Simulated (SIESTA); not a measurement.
## YVO4 under changes of volume

One of the cells (12.906 Å³/atom); the others are scaled copies at fixed shape and fractional positions:

```
Y V O
1.0
    -3.52617    3.52617    3.11396
     3.52617   -3.52617    3.11396
     3.52617    3.52617   -3.11396
Y V O
2 2 8
Direct
  0.75000 0.25000 0.50000
  0.00000 0.00000 0.00000
  0.25000 0.75000 0.50000
  0.50000 0.50000 0.00000
  0.65000 0.84000 0.19000
  0.59000 0.90000 0.69000
  0.65000 0.46000 0.81000
  0.21000 0.90000 0.31000
  0.10000 0.79000 0.69000
  0.16000 0.35000 0.81000
  0.10000 0.41000 0.31000
  0.54000 0.35000 0.19000
```

```yaml
Program: SIESTA 5.4.2
Functional: LDA
Potentials_or_basis: PseudoDojo 0.4 standard (LDA files)
Basis: DZP (energy shift 0.003 Ry; two zetas on semicore shells)
Grid_cutoff: 800 Ry
Energy_shift: 0.003 Ry
k_mesh: 4 × 4 × 4
Occupations: fermi-dirac, width 0.05 eV
Spin: collinear spin, ferromagnetic start
Starting_moments: "[0.0, 0.0, 2.0, 2.0, 0.0, 0.0, 0.0, 0.0, 0.0, 0.0, 0.0, 0.0] μB"
```

```tsv
volume (Å³/atom)	energy over the lowest point (meV/atom)	pressure (GPa)	gap on the mesh (eV)	largest force (eV/Å)
12.379	72.16	20.5	3.12	4.919
12.643	42.74	15.4	3.07	4.394
12.906	21.41	10.7	3.01	3.904
13.170	?	?	?	?
13.433	0.00	2.6	2.91	3.024
```

What does the run at 13.170 Å³/atom give?

Energy over the lowest point 7.40 meV/atom; pressure 6.4 GPa; gap on the mesh 2.96 eV; largest force 3.447 eV/Å.

Worked out: A Birch-Murnaghan fit of order 2 (a polynomial in V^(-2/3)) to the other rows has its minimum at 13.63 Å³/atom, just outside them, with B0 = V·E''(V) = 176 GPa at fixed shape and positions, which overstates the stiffness. It gives 7.38 meV/atom at 13.170 Å³/atom, against the run's 7.40, and -dE/dV = 6.4 GPa, against 6.4. A straight line through the other rows of the gap, of slope -2.59 eV per unit of ln V (its deformation potential), gives 2.96 eV, against the run's 2.96.

Energies are extrapolated to zero smearing.

Caveats: the basis of atomic orbitals isn't converged, which shifts pressures, moduli and gaps; forces of over 1 eV/Å show positions far from the minimum, so gaps and moduli don't describe the material at rest.

A mesh can miss the band edges. Spin-orbit coupling on Y is left out.

Timing: 5 timed runs behind this (LDA single point; inputs of 12 atoms) needed 6.5 to 8.4 min of wall time each (median 7.6 min), on one thread of Arm Neoverse V2. Launch command of the longest: `siesta < YVO4.fdf > YVO4.out 2>&1`. The hosts were shared, so the times are rough.
